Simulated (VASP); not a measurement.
# Na2MoO4 (Fd-3m) in VASP: electric field gradients with PBE

Aim: the electric field gradients of Na2MoO4 with PBE.

Everything below comes from runs of VASP 6.6.1. Logs are shortened: lines on timing, memory, paths and dates and some standing lists are left out, and cuts for length are marked.

## Step 1: The crystal as given

It takes space group Fd-3m (No. 227, cubic). The conventional cell has a = 9.109 Å, b = 9.109 Å, c = 9.109 Å, α = 90.00°, β = 90.00°, γ = 90.00°. Na (site symmetry -3m) has 6 O at 2.40 Å as nearest neighbours. Mo (site symmetry -43m) is surrounded by 4 O at 1.77 Å. Around O (site symmetry 3m) lie 1 Mo at 1.77 Å.

## Step 2: Electric field gradients, PBE

Input file INCAR:

```
  PREC = Accurate
  ENCUT = 520
  EDIFF = 1E-8
  ISMEAR = -1
  SIGMA = 0.02
  LREAL = False
  LASPH = True
  NELM = 60
  ALGO = Normal
  ISIF = 2
  LWAVE = False
  LCHARG = False
  GGA = PE
  LEFG = True
  NBANDS = 65
```

Input file KPOINTS:

```
regular mesh
0
Gamma
  4 4 4
```

Input file POSCAR:

```
Na2MoO4
1.0
    0.0000000000      4.5544400000      4.5544400000
    4.5544400000      0.0000000000      4.5544400000
    4.5544400000      4.5544400000      0.0000000000
Na Mo O
4 2 8
Direct
    0.6250000000      0.6250000000      0.6250000000
    0.1250000000      0.6250000000      0.6250000000
    0.6250000000      0.6250000000      0.1250000000
    0.6250000000      0.1250000000      0.6250000000
    0.0000000000      0.0000000000      0.0000000000
    0.2500000000      0.2500000000      0.2500000000
    0.8877100000      0.8877100000      0.8877100000
    0.9131300000      0.3622900000      0.3622900000
    0.8877100000      0.8877100000      0.3368700000
    0.3622900000      0.9131300000      0.3622900000
    0.3368700000      0.8877100000      0.8877100000
    0.3622900000      0.3622900000      0.3622900000
    0.8877100000      0.3368700000      0.8877100000
    0.3622900000      0.3622900000      0.9131300000
```

Potentials or basis: VASP PAW PBE potentials, release 64 (Na_pv, Mo_sv, O).

Command:

```bash
$ cat potpaw_PBE.64/Na_pv/POTCAR potpaw_PBE.64/Mo_sv/POTCAR potpaw_PBE.64/O/POTCAR > POTCAR
$ mpirun -np 1 vasp_std > vasp.out
```

OUTCAR:

```text
PREC = Accurate
   ENCUT = 520
   EDIFF = 1E-8
   ISMEAR = -1
   LREAL = False
   LASPH = True
   NELM = 60
   ISIF = 2
   GGA = PE

 ion  position               nearest neighbor table
   1  0.625  0.625  0.625-
   2  0.125  0.625  0.625-
   3  0.625  0.625  0.125-
   4  0.625  0.125  0.625-
   5  0.000  0.000  0.000-   9 1.77  11 1.77  13 1.77   7 1.77
   6  0.250  0.250  0.250-   8 1.77  10 1.77  14 1.77  12 1.77
   7  0.888  0.888  0.888-   5 1.77
   8  0.913  0.362  0.362-   6 1.77
   9  0.888  0.888  0.337-   5 1.77
  10  0.362  0.913  0.362-   6 1.77
  11  0.337  0.888  0.888-   5 1.77
  12  0.362  0.362  0.362-   6 1.77
  13  0.888  0.337  0.888-   5 1.77
  14  0.362  0.362  0.913-   6 1.77

  LATTYP: Found a face centered cubic cell.
 ALAT       =     9.1088800000

  Lattice vectors:

 A1 = (   0.0000000000,   4.5544400000,   4.5544400000)
 A2 = (   4.5544400000,   0.0000000000,   4.5544400000)
 A3 = (   4.5544400000,   4.5544400000,   0.0000000000)

Analysis of symmetry for initial positions (statically):
=====================================================================
 Subroutine PRICEL returns:
 Original cell was already a primitive cell.

 Routine SETGRP: Setting up the symmetry group for a
 face centered cubic supercell.

 Subroutine GETGRP returns: Found 48 space group operations
 (whereof 24 operations were pure point group operations)
 out of a pool of 48 trial point group operations.

The static configuration has the point symmetry T_d .
 The point group associated with its full space group is O_h .

Analysis of symmetry for dynamics (positions and initial velocities):
=====================================================================
 Subroutine PRICEL returns:
 Original cell was already a primitive cell.

 Routine SETGRP: Setting up the symmetry group for a
 face centered cubic supercell.

 Subroutine GETGRP returns: Found 48 space group operations
 (whereof 24 operations were pure point group operations)
 out of a pool of 48 trial point group operations.

The dynamic configuration has the point symmetry T_d .
 The point group associated with its full space group is O_h .

 Subroutine INISYM returns: Found 48 space group operations
 (whereof 24 operations are pure point group operations),
[... 715 lines left out ...]
 -----------------------------------------------------------------------------------
      5.69305      5.69305      5.69305         0.000000      0.000000      0.000000
      5.69305      3.41583      3.41583         0.000000      0.000000      0.000000
      3.41583      3.41583      5.69305         0.000000      0.000000      0.000000
      3.41583      5.69305      3.41583         0.000000      0.000000      0.000000
      0.00000      0.00000      0.00000         0.000000      0.000000      0.000000
      2.27722      2.27722      2.27722         0.000000      0.000000      0.000000
      8.08604      8.08604      8.08604        -0.325458     -0.325458     -0.325458
      3.30006      5.80882      5.80882         0.325458     -0.325458     -0.325458
      5.57728      5.57728      8.08604         0.325458      0.325458     -0.325458
      5.80882      3.30006      5.80882        -0.325458      0.325458     -0.325458
      8.08604      5.57728      5.57728        -0.325458      0.325458      0.325458
      3.30006      3.30006      3.30006         0.325458      0.325458      0.325458
      5.57728      8.08604      5.57728         0.325458     -0.325458      0.325458
      5.80882      5.80882      3.30006        -0.325458     -0.325458      0.325458
 -----------------------------------------------------------------------------------
    total drift:                                0.000000      0.000000      0.000000

  FREE ENERGIE OF THE ION-ELECTRON SYSTEM (eV)
  ---------------------------------------------------
  free  energy   TOTEN  =       -96.0778197837 eV

  energy  without entropy=      -96.0778197837  energy(sigma->0) =      -96.07781978

 Electric field gradients (V/A^2)
---------------------------------------------------------------------
 ion       V_xx      V_yy      V_zz      V_xy      V_xz      V_yz
---------------------------------------------------------------------
   1      -0.000    -0.000     0.000     5.264     5.264     5.264
   2      -0.000     0.000     0.000    -5.269    -5.269     5.262
   3       0.000     0.000    -0.000     5.262    -5.269    -5.269
   4       0.000    -0.000     0.000    -5.269     5.262    -5.269
   5       0.000    -0.000     0.000    -0.000    -0.000    -0.000
   6       0.000    -0.000     0.000    -0.000    -0.000    -0.000
   7      -0.000    -0.000    -0.000    10.816    10.816    10.816
   8       0.000    -0.000    -0.000   -10.814   -10.814    10.817
   9      -0.000    -0.000     0.000    10.817   -10.814   -10.814
  10      -0.000     0.000    -0.000   -10.814    10.817   -10.814
  11       0.000    -0.000    -0.000   -10.814   -10.814    10.817
  12      -0.000    -0.000    -0.000    10.816    10.816    10.816
  13      -0.000     0.000    -0.000   -10.814    10.817   -10.814
  14      -0.000    -0.000     0.000    10.817   -10.814   -10.814
---------------------------------------------------------------------

 Electric field gradients after diagonalization (V/A^2)
 (convention: |V_zz| > |V_xx| > |V_yy|)
----------------------------------------------------------------------
 ion       V_xx      V_yy      V_zz     asymmetry (V_yy - V_xx)/ V_zz
----------------------------------------------------------------------
   1      -5.264    -5.264    10.528       0.000
   2      -5.272    -5.262    10.534       0.001
   3      -5.272    -5.262    10.534       0.001
   4      -5.272    -5.262    10.534       0.001
   5       0.000     0.000    -0.000       0.000
   6       0.000     0.000    -0.000       0.000
   7     -10.816   -10.816    21.633       0.000
   8     -10.817   -10.813    21.630       0.000
   9     -10.817   -10.813    21.630       0.000
  10     -10.817   -10.813    21.630       0.000
  11     -10.817   -10.813    21.630       0.000
  12     -10.816   -10.816    21.633       0.000
  13     -10.817   -10.813    21.630       0.000
  14     -10.817   -10.813    21.630       0.000
----------------------------------------------------------------------

           NMR quadrupolar parameters

 Cq : quadrupolar parameter    Cq=e*Q*V_zz/h
 eta: asymmetry parameters     (V_yy - V_xx)/ V_zz
 Q  : nuclear electric quadrupole moment in mb (millibarn)
----------------------------------------------------------------------
 ion       Cq(MHz)       eta       Q (mb)
----------------------------------------------------------------------
   1       0.025       0.000       1.000
   2       0.025       0.001       1.000
   3       0.025       0.001       1.000
   4       0.025       0.001       1.000
   5      -0.000       0.000       1.000
   6      -0.000       0.000       1.000
   7       0.052       0.000       1.000
   8       0.052       0.000       1.000
   9       0.052       0.000       1.000
  10       0.052       0.000       1.000
  11       0.052       0.000       1.000
  12       0.052       0.000       1.000
  13       0.052       0.000       1.000
  14       0.052       0.000       1.000
----------------------------------------------------------------------
```

OSZICAR:

```text
N       E                     dE             d eps       ncg     rms          rms(c)
DAV:   1     0.146886689994E+04    0.14689E+04   -0.52850E+04  1040   0.185E+03
DAV:   2     0.954255761885E+02   -0.13734E+04   -0.13164E+04  1120   0.546E+02
DAV:   3    -0.107839886251E+03   -0.20327E+03   -0.19858E+03  1175   0.211E+02
DAV:   4    -0.119609879422E+03   -0.11770E+02   -0.11578E+02  1191   0.533E+01
[... 10 lines left out ...]
DAV:  15    -0.960778199242E+02    0.78376E-06   -0.30873E-06  1194   0.100E-02    0.706E-03
DAV:  16    -0.960778197873E+02    0.13690E-06   -0.21272E-06  1176   0.749E-03    0.431E-03
DAV:  17    -0.960778197683E+02    0.18994E-07   -0.45152E-07  1218   0.296E-03    0.315E-04
DAV:  18    -0.960778197895E+02   -0.21200E-07   -0.18756E-08   880   0.796E-04    0.514E-04
DAV:  19    -0.960778197837E+02    0.58189E-08   -0.29195E-09   642   0.406E-04
   1 F= -.96077820E+02 E0= -.96077820E+02  d E =-.117900E-11
```

It took 2.8 min on 1 thread of Intel Xeon Platinum 8559C (Emerald Rapids), shared host; peak memory 0.35 GiB.

Results:

```yaml
Free_energy: -96.0778 eV
Pressure: 3.8 GPa
Largest_force: 0.564 eV/Å
Band_gap_on_the_k_mesh: 4.49 eV, indirect (least direct gap 4.51 eV)
```

Forces in eV/Å, atoms in the order of the input:
```
Na   0.000  0.000  0.000
Na   0.000  0.000  0.000
Na   0.000  0.000  0.000
Na   0.000  0.000  0.000
Mo   0.000  0.000  0.000
Mo   0.000  0.000  0.000
O   -0.325 -0.325 -0.325
O    0.325 -0.325 -0.325
O    0.325  0.325 -0.325
O   -0.325  0.325 -0.325
O   -0.325  0.325  0.325
O    0.325  0.325  0.325
O    0.325 -0.325  0.325
O   -0.325 -0.325  0.325
```

Levels at points of the mesh, in eV from the valence-band top:
| k point | band 48 | band 49 | band 50 | band 51 | band 52 | band 53 | band 54 | band 55 | band 56 | band 57 |
| --- | --- | --- | --- | --- | --- | --- | --- | --- | --- | --- |
| (0.00, 0.00, 0.00) | -0.06 | -0.06 | 0.00 | 0.00 | 0.00 | 4.51 | 4.51 | 4.81 | 4.81 | 5.47 |
| (0.50, 0.00, 0.00) | -0.17 | -0.17 | -0.11 | -0.09 | -0.09 | 4.59 | 4.59 | 4.84 | 4.84 | 5.65 |
| (0.50, 0.50, 0.00) | -0.39 | -0.29 | -0.29 | -0.07 | -0.07 | 4.58 | 4.58 | 4.86 | 4.86 | 5.94 |

Electric field gradients, principal values (V/Å²):
```csv
atom,Vxx,Vyy,Vzz
1 Na,-5.264,-5.264,10.528
2 Na,-5.262,-5.272,10.534
3 Na,-5.262,-5.272,10.534
4 Na,-5.262,-5.272,10.534
5 Mo,0.000,0.000,0.000
6 Mo,0.000,0.000,0.000
7 O,-10.816,-10.816,21.633
8 O,-10.813,-10.817,21.630
9 O,-10.813,-10.817,21.630
10 O,-10.813,-10.817,21.630
11 O,-10.813,-10.817,21.630
12 O,-10.816,-10.816,21.633
13 O,-10.813,-10.817,21.630
14 O,-10.813,-10.817,21.630
```

A k mesh can miss the band edges. Expect the measured gap to be larger: semilocal functionals such as PBE lack the derivative discontinuity.
